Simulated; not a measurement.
## InCl: input, output and frames of a trajectory

Level of theory: DFT PBE+D3(BJ), scalar-relativistic, plane waves, PAW. Settings: plane waves to 420 eV, k-mesh 2×2×2 (shifted by 0.5, 0.5, 0.5 steps), Fermi–Dirac smearing 0.22 eV. The mesh is coarse. No spin polarisation.

16 atoms, starting at 1.10 times the perfect crystal's volume (space group Cmcm, the cell as given, not relaxed at this level); constant energy, velocities drawn at 2600 K, fixed cell; 26 steps of 3 fs. The run is short and not equilibrated.

Self-consistency was reached.

Command:
```bash
dft run input.yaml --threads 4 --pin off --max-ram 5120MiB --backend cpu --events-out ev --progress --plain --runs-dir out
```

Input:
```yaml
crystal:
  lattice:
    - [2.2332719503, 6.3047918698, -4.576816704]
    - [2.2332719503, 6.3047918698, 4.576816704]
    - [8.9330878014, 0.0, 0.0]
  atoms:
    - { symbol: In, position: [0.73469874, 0.48469874, 0.19515063] }
    - { symbol: In, position: [0.23469874, 0.98469874, 0.19515063] }
    - { symbol: In, position: [0.73469874, 0.48469874, 0.69515063] }
    - { symbol: In, position: [0.23469874, 0.98469874, 0.69515063] }
    - { symbol: In, position: [0.76530126, 0.01530126, 0.30484937] }
    - { symbol: In, position: [0.26530126, 0.51530126, 0.30484937] }
    - { symbol: In, position: [0.76530126, 0.01530126, 0.80484937] }
    - { symbol: In, position: [0.26530126, 0.51530126, 0.80484937] }
    - { symbol: Cl, position: [0.5345731, 0.7845731, 0.42021345] }
    - { symbol: Cl, position: [0.0345731, 0.2845731, 0.42021345] }
    - { symbol: Cl, position: [0.5345731, 0.7845731, 0.92021345] }
    - { symbol: Cl, position: [0.0345731, 0.2845731, 0.92021345] }
    - { symbol: Cl, position: [0.9654269, 0.7154269, 0.07978655] }
    - { symbol: Cl, position: [0.4654269, 0.2154269, 0.07978655] }
    - { symbol: Cl, position: [0.9654269, 0.7154269, 0.57978655] }
    - { symbol: Cl, position: [0.4654269, 0.2154269, 0.57978655] }
basis:
  ecutwfc: 420
kpoints:
  mp_grid: { grid: [2, 2, 2], shift: [0.5, 0.5, 0.5] }
hamiltonian:
  xc: pbe
  dispersion: d3bj
scf:
  occupations: { method: fermi_dirac, width: 0.2241 }
  lower_state_search: "off"
  convergence: { dr2_threshold: 1.0e-07 }
output:
  forces: true
  stress: true
md:
  timestep: 3.0
  n_steps: 26
  ensemble: nve
  temperature: 2600.0
  initial_velocities: maxwell_boltzmann
  seed: 16941
```

Output (its end):
```
...
SCF converged after 7 iterations
Free energy (F): -53433.500633 eV
Harris-Foulkes:  -53433.500633 eV  (|F-HF|=6.36e-9)
Internal energy: -53433.343793 eV  (E = F + TS)
E sigma→0 (E₀):  -53433.422213 eV
Entropy (-TS):   -0.156840 eV (-9.803 meV/atom)
Fermi energy:    4.879635 eV
--- Per-component energies (eV) ---
  E_band       = -863.546571
  E_kinetic    = 3197.309668
  E_local      = -13201.780145  (includes V_loc(G=0)·N_el)
  E_nonlocal   = 3156.475790
  E_hartree    = 5042.977586
  E_xc         = -2583.779679
  E_vxc        = -1770.751141  (∫ρ·V_xc dr)
  E_paw        = -38469.638004  (= ΣΔE_a)
  E_vpaw       = -2330.755300  (= ΣTr[D̂ρ^β])
  E_aug_tail   = 0.000929  (compensation charges beyond the density's cutoff)
  E_ewald      = -10571.474526
  E_disp       = -3.435414  (pairwise vdW)
  E_smearing   = -0.156840  (= −TS)
  E_closure    = -0.000000  (closes the sum)
  Σ components = -53433.500633   (vs F -53433.500633, Δ=0.00e0)
--- Forces (eV/Å), atoms counted from 1 ---
  atom   1  In     0.34167664     0.00232782     0.20578932
  atom   2  In    -0.06214349     0.58381258     0.45438860
  atom   3  In    -0.16498515     0.53501523    -0.20628419
  atom   4  In    -0.04440395    -0.51486392     0.14816896
  atom   5  In    -1.22709908     0.44886332    -0.76968286
  atom   6  In    -0.44933246    -0.55965235    -1.15116905
  atom   7  In     0.17031524    -0.29954124    -0.03110005
  atom   8  In     0.05467965    -0.36366361     0.30873086
  atom   9  Cl     0.20079728    -0.08981016     0.07101777
  atom  10  Cl     0.18480733    -0.29270701     0.02936207
  atom  11  Cl    -0.43357652     0.10890701    -0.23508263
  atom  12  Cl     0.07130546     0.28705883     0.03418504
  atom  13  Cl    -0.89362640    -0.08545618    -0.00464326
  atom  14  Cl     0.25162965    -0.01559475    -0.23146510
  atom  15  Cl     0.66013151    -0.38119960     0.69895035
  atom  16  Cl     1.33980651     0.63645586     0.67883252
  max |Σ_I F_I| component: 4.82e-5 eV/Å
--- Stress (GPa, compression-positive) ---
        0.901069      -0.073012       0.689698
       -0.073012       0.403735      -0.106821
        0.689698      -0.106821       1.152573
  P = ⅓ Tr σ = 0.8191 GPa (8.191 kbar)
--- MD trajectory: 26 steps, t = 0.0 → 78.0 fs ---
  final state: T = 1465.1 K   F+E_penalty+E_count = -53433.50063314 eV   E_kin = 2.840756 eV
  conserved energy: peak-to-peak 2.841e-3 eV (1.776e-4 eV/atom) over 78.0 fs
```

Frames along the run (Å, eV/Å; dE is the potential energy from the first frame):

```xyz
16
Lattice="2.233 6.305 -4.577 2.233 6.305 4.577 8.933 0.000 0.000" Properties=species:S:1:pos:R:3:forces:R:3 pbc="T T T" time_fs=0.00 dE_eV=0.0000 T_K=2600
In    4.467    7.688   -1.144    0.002    0.394    0.000
In    4.467    7.688    3.433    0.002    0.394    0.000
In    8.933    7.688   -1.144    0.002    0.394    0.000
In    8.933    7.688    3.433    0.002    0.394    0.000
In    4.467    4.922   -3.433   -0.002   -0.394    0.000
In    4.467    4.922    1.144   -0.002   -0.394    0.000
In    8.933    4.922   -3.433   -0.002   -0.394    0.000
In    8.933    4.922    1.144   -0.002   -0.394    0.000
Cl    6.700    8.317    1.144    0.001   -0.118    0.000
Cl    4.467    2.012    1.144    0.001   -0.118    0.000
Cl   11.166    8.317    1.144    0.001   -0.118    0.000
Cl    8.933    2.012    1.144    0.001   -0.118    0.000
Cl    4.467   10.597   -1.144   -0.001    0.118    0.000
Cl    2.233    4.293   -1.144   -0.001    0.118    0.000
Cl    8.933   10.597   -1.144   -0.001    0.118    0.000
Cl    6.700    4.293   -1.144   -0.001    0.118    0.000
16
Lattice="2.233 6.305 -4.577 2.233 6.305 4.577 8.933 0.000 0.000" Properties=species:S:1:pos:R:3:forces:R:3 pbc="T T T" time_fs=6.00 dE_eV=0.0618 T_K=2568
In    4.430    7.660   -1.168    0.030    0.357   -0.075
In    4.487    7.694    3.416   -0.006    0.312    0.153
In    8.935    7.645   -1.154   -0.005    0.523   -0.001
In    8.941    7.725    3.432    0.005    0.307   -0.002
In    4.479    4.843   -3.411   -0.054   -0.203   -0.046
In    4.481    4.967    1.183   -0.032   -0.472   -0.060
In    8.908    4.935   -3.449    0.044   -0.356   -0.024
In    8.943    4.942    1.170    0.012   -0.438    0.009
Cl    6.701    8.340    1.124    0.053   -0.167   -0.049
Cl    4.454    2.060    1.109    0.091   -0.134    0.096
Cl   11.227    8.353    1.162   -0.137   -0.152   -0.106
Cl    8.922    1.970    1.119   -0.064   -0.008    0.092
Cl    4.541   10.611   -1.127   -0.112    0.117   -0.063
Cl    2.183    4.318   -1.121    0.034    0.164    0.015
Cl    8.899   10.650   -1.145    0.053   -0.038   -0.020
Cl    6.651    4.227   -1.188    0.087    0.189    0.082
16
Lattice="2.233 6.305 -4.577 2.233 6.305 4.577 8.933 0.000 0.000" Properties=species:S:1:pos:R:3:forces:R:3 pbc="T T T" time_fs=12.00 dE_eV=0.2001 T_K=2497
In    4.394    7.634   -1.192    0.049    0.285   -0.118
In    4.507    7.700    3.400   -0.015    0.216    0.250
In    8.937    7.604   -1.163   -0.007    0.593   -0.006
In    8.949    7.763    3.432    0.015    0.120    0.002
In    4.492    4.764   -3.389   -0.098    0.097   -0.081
In    4.495    5.010    1.222   -0.063   -0.525   -0.076
In    8.882    4.948   -3.465    0.087   -0.293   -0.048
In    8.954    4.960    1.195    0.045   -0.436    0.023
Cl    6.704    8.361    1.103    0.089   -0.317   -0.090
Cl    4.442    2.107    1.075    0.160   -0.106    0.164
Cl   11.287    8.388    1.178   -0.235   -0.186   -0.189
Cl    8.911    1.928    1.095   -0.119    0.090    0.167
Cl    4.615   10.626   -1.111   -0.162    0.098   -0.136
Cl    2.132    4.346   -1.097    0.068    0.201    0.051
Cl    8.866   10.703   -1.147    0.059   -0.158   -0.056
Cl    6.602    4.163   -1.230    0.127    0.321    0.143
16
Lattice="2.233 6.305 -4.577 2.233 6.305 4.577 8.933 0.000 0.000" Properties=species:S:1:pos:R:3:forces:R:3 pbc="T T T" time_fs=18.00 dE_eV=0.4117 T_K=2388
In    4.358    7.608   -1.216    0.059    0.241   -0.128
In    4.528    7.707    3.385   -0.031    0.175    0.301
In    8.939    7.564   -1.173    0.001    0.616   -0.026
In    8.957    7.801    3.432    0.039   -0.184    0.027
In    4.505    4.685   -3.367   -0.162    0.533   -0.117
In    4.509    5.052    1.261   -0.096   -0.542   -0.052
In    8.857    4.959   -3.482    0.127   -0.263   -0.078
In    8.964    4.978    1.221    0.079   -0.430    0.046
Cl    6.707    8.379    1.081    0.076   -0.616   -0.116
Cl    4.432    2.152    1.043    0.181   -0.085    0.196
Cl   11.345    8.422    1.193   -0.275   -0.208   -0.242
Cl    8.898    1.886    1.072   -0.127    0.150    0.215
Cl    4.687   10.641   -1.096   -0.216    0.071   -0.223
Cl    2.083    4.375   -1.073    0.075    0.201    0.086
Cl    8.834   10.754   -1.149    0.071   -0.212   -0.098
Cl    6.555    4.102   -1.271    0.199    0.552    0.210
16
Lattice="2.233 6.305 -4.577 2.233 6.305 4.577 8.933 0.000 0.000" Properties=species:S:1:pos:R:3:forces:R:3 pbc="T T T" time_fs=24.00 dE_eV=0.6984 T_K=2240
In    4.323    7.583   -1.241    0.067    0.204   -0.141
In    4.548    7.715    3.371   -0.052    0.180    0.343
In    8.940    7.526   -1.183    0.016    0.614   -0.051
In    8.966    7.838    3.431    0.083   -0.603    0.070
In    4.517    4.607   -3.346   -0.251    1.063   -0.157
In    4.523    5.093    1.300   -0.132   -0.540   -0.029
In    8.832    4.970   -3.499    0.163   -0.245   -0.107
In    8.975    4.994    1.247    0.107   -0.414    0.070
Cl    6.710    8.391    1.058    0.045   -1.015   -0.145
Cl    4.423    2.197    1.012    0.181   -0.095    0.203
Cl   11.400    8.453    1.206   -0.295   -0.217   -0.268
Cl    8.884    1.846    1.052   -0.119    0.185    0.240
Cl    4.757   10.658   -1.083   -0.279    0.060   -0.294
Cl    2.034    4.406   -1.048    0.070    0.181    0.100
Cl    8.802   10.803   -1.152    0.101   -0.239   -0.110
Cl    6.510    4.047   -1.310    0.295    0.880    0.275
16
Lattice="2.233 6.305 -4.577 2.233 6.305 4.577 8.933 0.000 0.000" Properties=species:S:1:pos:R:3:forces:R:3 pbc="T T T" time_fs=30.00 dE_eV=1.0473 T_K=2060
In    4.287    7.559   -1.266    0.078    0.162   -0.156
In    4.568    7.723    3.358   -0.075    0.208    0.385
In    8.942    7.490   -1.192    0.033    0.595   -0.075
In    8.974    7.874    3.431    0.151   -1.111    0.131
In    4.528    4.533   -3.325   -0.366    1.633   -0.201
In    4.536    5.131    1.339   -0.169   -0.540   -0.028
In    8.808    4.981   -3.516    0.193   -0.229   -0.129
In    8.986    5.009    1.273    0.126   -0.386    0.091
Cl    6.715    8.393    1.033    0.015   -1.462   -0.189
Cl    4.416    2.240    0.984    0.178   -0.121    0.196
Cl   11.451    8.482    1.215   -0.314   -0.213   -0.274
Cl    8.869    1.808    1.034   -0.112    0.208    0.250
Cl    4.824   10.675   -1.073   -0.340    0.067   -0.344
Cl    1.986    4.439   -1.022    0.066    0.165    0.100
Cl    8.771   10.849   -1.156    0.140   -0.258   -0.092
Cl    6.467    4.001   -1.347    0.397    1.281    0.338
16
Lattice="2.233 6.305 -4.577 2.233 6.305 4.577 8.933 0.000 0.000" Properties=species:S:1:pos:R:3:forces:R:3 pbc="T T T" time_fs=36.00 dE_eV=1.4185 T_K=1869
In    4.252    7.535   -1.291    0.096    0.117   -0.163
In    4.588    7.732    3.346   -0.095    0.243    0.425
In    8.944    7.456   -1.202    0.049    0.563   -0.094
In    8.983    7.906    3.432    0.236   -1.627    0.203
In    4.538    4.464   -3.304   -0.509    2.145   -0.259
In    4.549    5.169    1.377   -0.208   -0.549   -0.056
In    8.784    4.990   -3.533    0.218   -0.211   -0.144
In    8.997    5.023    1.299    0.138   -0.351    0.105
Cl    6.719    8.381    1.007   -0.003   -1.859   -0.248
Cl    4.411    2.283    0.957    0.176   -0.151    0.185
Cl   11.500    8.509    1.222   -0.337   -0.197   -0.270
Cl    8.853    1.772    1.018   -0.112    0.226    0.249
Cl    4.888   10.692   -1.066   -0.397    0.084   -0.379
Cl    1.938    4.474   -0.995    0.063    0.158    0.088
Cl    8.742   10.893   -1.161    0.184   -0.274   -0.047
Cl    6.429    3.967   -1.380    0.499    1.684    0.405
16
Lattice="2.233 6.305 -4.577 2.233 6.305 4.577 8.933 0.000 0.000" Properties=species:S:1:pos:R:3:forces:R:3 pbc="T T T" time_fs=42.00 dE_eV=1.7494 T_K=1699
In    4.217    7.511   -1.317    0.121    0.076   -0.157
In    4.608    7.742    3.335   -0.111    0.279    0.459
In    8.946    7.424   -1.213    0.059    0.524   -0.105
In    8.993    7.933    3.433    0.316   -2.025    0.271
In    4.546    4.401   -3.285   -0.681    2.459   -0.346
In    4.561    5.204    1.415   -0.250   -0.564   -0.119
In    8.761    4.999   -3.551    0.238   -0.198   -0.150
In    9.009    5.036    1.326    0.144   -0.317    0.115
Cl    6.723    8.351    0.979   -0.001   -2.070   -0.297
Cl    4.408    2.324    0.933    0.177   -0.180    0.170
Cl   11.546    8.534    1.227   -0.363   -0.170   -0.259
Cl    8.836    1.738    1.005   -0.115    0.241    0.240
Cl    4.948   10.711   -1.064   -0.451    0.098   -0.397
Cl    1.891    4.510   -0.967    0.061    0.159    0.068
Cl    8.714   10.935   -1.166    0.237   -0.288    0.020
Cl    6.395    3.949   -1.409    0.618    1.975    0.486
16
Lattice="2.233 6.305 -4.577 2.233 6.305 4.577 8.933 0.000 0.000" Properties=species:S:1:pos:R:3:forces:R:3 pbc="T T T" time_fs=48.00 dE_eV=1.9852 T_K=1578
In    4.182    7.488   -1.344    0.154    0.044   -0.132
In    4.627    7.752    3.326   -0.120    0.319    0.485
In    8.949    7.393   -1.223    0.059    0.491   -0.110
In    9.003    7.955    3.434    0.359   -2.185    0.314
In    4.553    4.346   -3.267   -0.881    2.476   -0.478
In    4.572    5.238    1.453   -0.298   -0.580   -0.218
In    8.739    5.007   -3.570    0.253   -0.197   -0.151
In    9.021    5.047    1.353    0.145   -0.292    0.128
Cl    6.727    8.300    0.947    0.022   -1.999   -0.304
Cl    4.406    2.363    0.909    0.180   -0.207    0.152
Cl   11.588    8.557    1.229   -0.387   -0.132   -0.247
Cl    8.817    1.706    0.994   -0.114    0.256    0.220
Cl    5.003   10.730   -1.064   -0.511    0.102   -0.400
Cl    1.845    4.547   -0.938    0.063    0.160    0.040
Cl    8.689   10.973   -1.171    0.302   -0.303    0.109
Cl    6.368    3.951   -1.433    0.773    2.048    0.592
16
Lattice="2.233 6.305 -4.577 2.233 6.305 4.577 8.933 0.000 0.000" Properties=species:S:1:pos:R:3:forces:R:3 pbc="T T T" time_fs=54.00 dE_eV=2.1146 T_K=1510
In    4.148    7.465   -1.371    0.192    0.022   -0.087
In    4.646    7.763    3.318   -0.121    0.364    0.500
In    8.951    7.363   -1.234    0.043    0.482   -0.114
In    9.015    7.969    3.437    0.344   -2.072    0.319
In    4.556    4.298   -3.250   -1.090    2.207   -0.647
In    4.583    5.270    1.491   -0.351   -0.590   -0.358
In    8.718    5.015   -3.588    0.260   -0.218   -0.152
In    9.034    5.058    1.380    0.141   -0.286    0.154
Cl    6.732    8.230    0.912    0.057   -1.668   -0.252
Cl    4.406    2.401    0.888    0.183   -0.232    0.129
Cl   11.626    8.579    1.228   -0.408   -0.085   -0.235
Cl    8.798    1.677    0.985   -0.099    0.269    0.186
Cl    5.054   10.751   -1.069   -0.578    0.092   -0.382
Cl    1.799    4.587   -0.909    0.076    0.148    0.001
Cl    8.666   11.009   -1.175    0.381   -0.318    0.219
Cl    6.348    3.972   -1.452    0.969    1.885    0.719
16
Lattice="2.233 6.305 -4.577 2.233 6.305 4.577 8.933 0.000 0.000" Properties=species:S:1:pos:R:3:forces:R:3 pbc="T T T" time_fs=60.00 dE_eV=2.1697 T_K=1482
In    4.115    7.442   -1.398    0.238    0.009   -0.026
In    4.665    7.776    3.312   -0.114    0.414    0.502
In    8.954    7.335   -1.246    0.000    0.526   -0.124
In    9.028    7.978    3.441    0.274   -1.750    0.289
In    4.557    4.257   -3.235   -1.271    1.763   -0.808
In    4.592    5.300    1.527   -0.404   -0.593   -0.534
In    8.697    5.022   -3.608    0.254   -0.267   -0.164
In    9.047    5.068    1.408    0.132   -0.310    0.210
Cl    6.737    8.144    0.875    0.081   -1.197   -0.142
Cl    4.408    2.436    0.867    0.183   -0.252    0.101
Cl   11.660    8.601    1.225   -0.424   -0.030   -0.226
Cl    8.777    1.651    0.978   -0.055    0.285    0.127
Cl    5.099   10.772   -1.078   -0.655    0.067   -0.339
Cl    1.754    4.627   -0.880    0.113    0.102   -0.045
Cl    8.648   11.041   -1.177    0.472   -0.332    0.347
Cl    6.337    4.012   -1.463    1.178    1.566    0.835
16
Lattice="2.233 6.305 -4.577 2.233 6.305 4.577 8.933 0.000 0.000" Properties=species:S:1:pos:R:3:forces:R:3 pbc="T T T" time_fs=66.00 dE_eV=2.1935 T_K=1469
In    4.082    7.418   -1.425    0.289    0.002    0.047
In    4.683    7.790    3.307   -0.100    0.470    0.494
In    8.956    7.309   -1.258   -0.075    0.625   -0.149
In    9.042    7.981    3.445    0.172   -1.330    0.240
In    4.554    4.221   -3.222   -1.375    1.272   -0.900
In    4.600    5.328    1.561   -0.448   -0.587   -0.738
In    8.677    5.028   -3.628    0.232   -0.335   -0.182
In    9.060    5.077    1.437    0.115   -0.360    0.291
Cl    6.743    8.046    0.837    0.080   -0.724   -0.003
Cl    4.412    2.468    0.848    0.180   -0.268    0.069
Cl   11.690    8.622    1.220   -0.433    0.030   -0.223
Cl    8.756    1.627    0.973    0.017    0.301    0.047
Cl    5.137   10.794   -1.090   -0.738    0.029   -0.265
Cl    1.710    4.669   -0.852    0.182    0.013   -0.095
Cl    8.634   11.070   -1.175    0.562   -0.345    0.481
Cl    6.338    4.068   -1.467    1.340    1.206    0.887
16
Lattice="2.233 6.305 -4.577 2.233 6.305 4.577 8.933 0.000 0.000" Properties=species:S:1:pos:R:3:forces:R:3 pbc="T T T" time_fs=72.00 dE_eV=2.2058 T_K=1463
In    4.050    7.395   -1.452    0.326    0.001    0.126
In    4.701    7.805    3.304   -0.082    0.528    0.477
In    8.958    7.285   -1.270   -0.135    0.637   -0.182
In    9.056    7.980    3.451    0.060   -0.903    0.191
In    4.546    4.189   -3.212   -1.362    0.821   -0.886
In    4.607    5.355    1.594   -0.468   -0.575   -0.951
In    8.658    5.033   -3.648    0.202   -0.347   -0.137
In    9.074    5.085    1.466    0.090   -0.377    0.326
Cl    6.750    7.941    0.799    0.116   -0.351    0.075
Cl    4.418    2.498    0.829    0.181   -0.282    0.046
Cl   11.716    8.643    1.213   -0.438    0.080   -0.227
Cl    8.736    1.606    0.967    0.061    0.302    0.012
Cl    5.169   10.816   -1.104   -0.821   -0.022   -0.153
Cl    1.668    4.711   -0.824    0.234   -0.036   -0.157
Cl    8.625   11.096   -1.169    0.634   -0.364    0.606
Cl    6.353    4.135   -1.461    1.402    0.889    0.836
16
Lattice="2.233 6.305 -4.577 2.233 6.305 4.577 8.933 0.000 0.000" Properties=species:S:1:pos:R:3:forces:R:3 pbc="T T T" time_fs=78.00 dE_eV=2.2019 T_K=1465
In    4.019    7.372   -1.479    0.342    0.002    0.206
In    4.718    7.822    3.302   -0.062    0.584    0.454
In    8.960    7.262   -1.282   -0.165    0.535   -0.206
In    9.070    7.977    3.456   -0.044   -0.515    0.148
In    4.534    4.159   -3.205   -1.227    0.449   -0.770
In    4.612    5.380    1.623   -0.449   -0.560   -1.151
In    8.639    5.037   -3.669    0.170   -0.300   -0.031
In    9.088    5.092    1.496    0.055   -0.364    0.309
Cl    6.757    7.832    0.761    0.201   -0.090    0.071
Cl    4.425    2.525    0.811    0.185   -0.293    0.029
Cl   11.738    8.665    1.204   -0.434    0.109   -0.235
Cl    8.715    1.589    0.962    0.071    0.287    0.034
Cl    5.192   10.838   -1.120   -0.894   -0.085   -0.005
Cl    1.629    4.752   -0.798    0.252   -0.016   -0.231
Cl    8.623   11.119   -1.157    0.660   -0.381    0.699
Cl    6.380    4.211   -1.448    1.340    0.636    0.679
```

Wall times with 16 atoms in the input: PBE+D3(BJ) single point, 3.5 s; PBE+D3(BJ) dynamics run, 1.7 min. They ran on 4 threads (processor not recorded). Each time covers all that its run computed. The program was a development build.
